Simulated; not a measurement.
Here is a calculation.

input.yaml

```yaml
crystal:
  lattice:
    - [0.0, 3.169, 3.169]
    - [3.169, 0.0, 3.169]
    - [3.169, 3.169, 0.0]
  atoms:
    - { symbol: Ir, position: [0.0, 0.0, 0.0] }
    - { symbol: Sn, position: [0.75, 0.75, 0.75] }
    - { symbol: Sn, position: [0.25, 0.25, 0.25] }
kpoints:
  mp_grid: { grid: [7, 7, 7] }
  band_path:
    path:
      - [0.0, 0.0, 0.0]
      - [0.5, 0.0, 0.5]
      - [0.5, 0.25, 0.75]
      - [0.375, 0.375, 0.75]
      - [0.0, 0.0, 0.0]
      - [0.5, 0.5, 0.5]
      - [0.625, 0.25, 0.625]
      - [0.5, 0.25, 0.75]
    npoints: 8
scf:
  occupations: { method: fermi_dirac, width: 0.05 }
hamiltonian:
  xc: lda
  pseudopotentials: { kind: all_electron, lapw: { basis_error: 0.002 } }
output:
  forces: true
  stress: true
  eigenvalues: true
```

Potentials or basis: all-electron LAPW, scalar-relativistic.

The run is started by

```bash
$ dft run input.yaml --threads 2 --pin off --max-ram 8192MiB --backend cpu --events-out ev --progress --plain --runs-dir out
```

Q: What does it give for the pressure?

A: -2.4 GPa.

Q: Estimate the band gap along the path.

A: None (metal or under the smearing width).

Levels at the corners of the path, in eV from the Fermi level:
```csv
point,band 39,band 40,band 41,band 42,band 43,band 44,band 45,band 46,band 47,band 48
Γ,-2.35,-2.08,-2.08,3.64,3.64,3.64,3.96,3.96,3.96,4.66
X,-2.88,-2.46,-2.46,-2.12,-1.92,1.28,3.39,8.15,8.15,8.30
W,-2.47,-2.47,-2.44,-1.96,-0.76,3.39,3.39,5.52,5.94,7.14
K,-3.02,-2.68,-2.15,-1.47,-1.13,1.88,4.73,5.59,6.04,7.98
Γ,-2.35,-2.08,-2.08,3.64,3.64,3.64,3.96,3.96,3.96,4.66
L,-2.86,-2.01,-2.01,0.00,0.00,1.28,2.55,4.21,4.21,8.86
U,-3.02,-2.68,-2.15,-1.47,-1.13,1.88,4.73,5.59,6.04,7.98
W,-2.47,-2.47,-2.44,-1.96,-0.76,3.39,3.39,5.52,5.94,7.14
```

Caveat: spin-orbit coupling is left out, which moves the levels of the heavy elements.

Timing: the LDA band structure behind this (3 atoms in its input) took 16 s of wall time on 2 threads of Arm Neoverse V1, with a peak memory of 0.37 GiB. The host was shared, and the program was a development build.
